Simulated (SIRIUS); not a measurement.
Wanted: the native input for a SIRIUS 7.10.0 run.

```yaml
Task: single point
Functional: PBE
Potentials_or_basis: PseudoDojo 0.4.1 PBE standard (scalar relativistic)
Cutoff: 1152 eV
Density_cutoff: 4606 eV
k_mesh: 9 × 9 × 9
Occupations: fermi-dirac, width 0.05 eV
Spin: no spin polarisation
Libxc_names: "[\"XC_GGA_X_PBE\", \"XC_GGA_C_PBE\"]"
Energy_tol: 1e-08 Ha
Density_tol: 1e-06
Mixer: anderson
Mixing_beta: 0.7
Max_scf: 100
```

The system is TiRu.

```
Ru Ti
1.0
     3.06700    0.00000    0.00000
     0.00000    3.06700    0.00000
     0.00000    0.00000    3.06700
Ru Ti
1 1
Direct
  0.98880 0.01720 0.99816
  0.48661 0.48648 0.50105
```

The cell isn't the ideal one: atoms moved at random, drawn with an rms of 0.05 Å.

One way to write it, as run:

sirius.json

```json
{
  "control": {
    "processing_unit": "cpu",
    "verbosity": 2,
    "num_bands_to_print": 22,
    "print_forces": true,
    "print_stress": true
  },
  "parameters": {
    "electronic_structure_method": "pseudopotential",
    "xc_functionals": ["XC_GGA_X_PBE", "XC_GGA_C_PBE"],
    "gk_cutoff": 9.2,
    "pw_cutoff": 18.4,
    "ngridk": [9, 9, 9],
    "shiftk": [0, 0, 0],
    "smearing": "fermi_dirac",
    "smearing_width": 0.0018374661,
    "num_bands": 22,
    "num_mag_dims": 0,
    "num_dft_iter": 100,
    "energy_tol": 1e-08,
    "density_tol": 1e-06
  },
  "iterative_solver": {
    "type": "davidson",
    "min_tolerance": 1e-10
  },
  "mixer": {
    "type": "anderson",
    "beta": 0.7,
    "max_history": 8
  },
  "settings": {
    "tol_ne": 1e-10
  },
  "unit_cell": {
    "lattice_vectors": [
      [1.0, 0.0, 0.0],
      [0.0, 1.0, 0.0],
      [0.0, 0.0, 1.0]
    ],
    "lattice_vectors_scale": 5.7957900242,
    "atom_coordinate_units": "lattice",
    "atom_types": ["Ru", "Ti"],
    "atom_files": {
      "Ti": "Ti.json",
      "Ru": "Ru.json"
    },
    "atoms": {
      "Ru": [
        [-0.011197, 0.017202, -0.001836]
      ],
      "Ti": [
        [0.486612, 0.486484, 0.501047]
      ]
    }
  }
}
```

Potentials or basis: PseudoDojo 0.4.1 PBE standard (scalar relativistic).

Run with:

```console
$ upf_to_json Ti.upf
$ upf_to_json Ru.upf
$ OMP_NUM_THREADS=1 sirius.scf --input=sirius.json --output=out.json --task=0
```

Results of the run:

The pressure is 4.0 GPa. The largest force is 0.573 eV/Å. The band gap on the k mesh is none (metal or under the smearing width).

Wall time 9.4 min on 1 thread of Arm Neoverse V1, on a shared host, peak memory 1.9 GiB.
